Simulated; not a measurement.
# HfRu: energy less free atoms and pressure against volume scale

Periodic Kohn-Sham DFT of a crystal at fixed atoms, scaled to volume_scale times the given cell; pressure positive in compression, energy less spherical unpolarised free atoms, largest_vzz the field gradient of largest size among the nuclei. The results are calculated, by an electronic-structure code.

The cell before it is scaled or strained (space group Pm-3m, No. 221):
```
cell vectors (Å)
   3.2250     0.0000     0.0000
   0.0000     3.2250     0.0000
   0.0000     0.0000     3.2250
atoms (fractions of the cell vectors)
Hf  0.00000  0.00000  0.00000
Ru  0.50000  0.50000  0.50000
```

Settings of every row: method all-electron LAPW; functional PBE; relativity scalar; k mesh 11x11x11; filling fermi-dirac; smearing width 0.08 eV; basis error target 0.5 meV/atom; nucleus gaussian.

Atom start moment: 0 on all atoms.

Limits: no spin-orbit coupling on heavy atoms.

```csv
row,volume scale,V (Å³/atom),energy less free atoms (eV/atom),pressure (GPa)
1,0.9405,15.773,-8.9754,19.185
2,0.97,16.268,-9.0222,11.317
3,1,16.771,-9.0466,4.419
4,1.03,17.274,-9.051,-1.526
5,1.06,17.777,?,?
```

Question: what energy less free atoms and pressure should row 5 give?

Worked fit of energy less free atoms. Take u = (V_r/V)^(2/3) − 1 with V_r = 16.52 Å³ an atom, which is twice the finite (Eulerian) strain; such expansions in the strain, on which the Birch-Murnaghan equation of state is built, carry the rest volume and the bulk modulus. The shown rows have u = 0.03133, 0.0103, -0.01, -0.02932. Least squares give energy less free atoms = −9.03712 + 1.1967 × u + 24.68 × u² eV/atom; a straight line predicts inner rows, each left out in turn, worse (root mean square 0.014 against 4.7e-05 eV/atom). All shown rows lie on it to the printed digit. Its lowest point lies at u = -0.0242, or V = 17.14 Å³ an atom, and the curvature there gives the bulk modulus at fixed shape and fractions, B = (4/9)(1 + u)² E″(u)/V = 195 GPa. The withheld row has u = -0.04771, so the fit gives −9.03712 + 1.1967 × (-0.04771) + 24.68 × (-0.04771)² = -9.0380 eV/atom.

The calculation gave -9.0379 eV/atom. The fit lies 0.0001 eV/atom (0.13 % of the column's range) below it, one unit of the last digit. This row lies beyond the range of the fit.

Worked fit of pressure. Take u = (V_r/V)^(2/3) − 1 with V_r = 16.52 Å³ an atom, which is twice the finite (Eulerian) strain; such expansions in the strain, on which the Birch-Murnaghan equation of state is built, carry the rest volume and the bulk modulus. The shown rows have u = 0.03133, 0.0103, -0.01, -0.02932. Least squares give pressure = 7.7324 + 339.806 × u + 820.81 × u² GPa; a straight line predicts inner rows, each left out in turn, worse (root mean square 0.48 against 0.0056 GPa). The rows lie off it by 0.001, -0.002, 0.003, -0.001. The pressure vanishes at u = -0.0242, or V = 17.14 Å³ an atom, and there the bulk modulus at fixed shape and fractions is B = −V dP/dV = (2/3)(1 + u) dP/du = 195 GPa. The withheld row has u = -0.04771, so the fit gives 7.7324 + 339.806 × (-0.04771) + 820.81 × (-0.04771)² = -6.611 GPa.

The calculation gave -6.643 GPa. The fit lies 0.032 GPa (0.12 % of the column's range) above it; its largest miss of a shown row is 0.003 GPa. This row lies beyond the range of the fit.

Cost: 5 timed runs behind this (inputs of 2 atoms) needed 33 to 44 s of wall time each (median 35 s), on one thread (processor not recorded). The program was a development build.
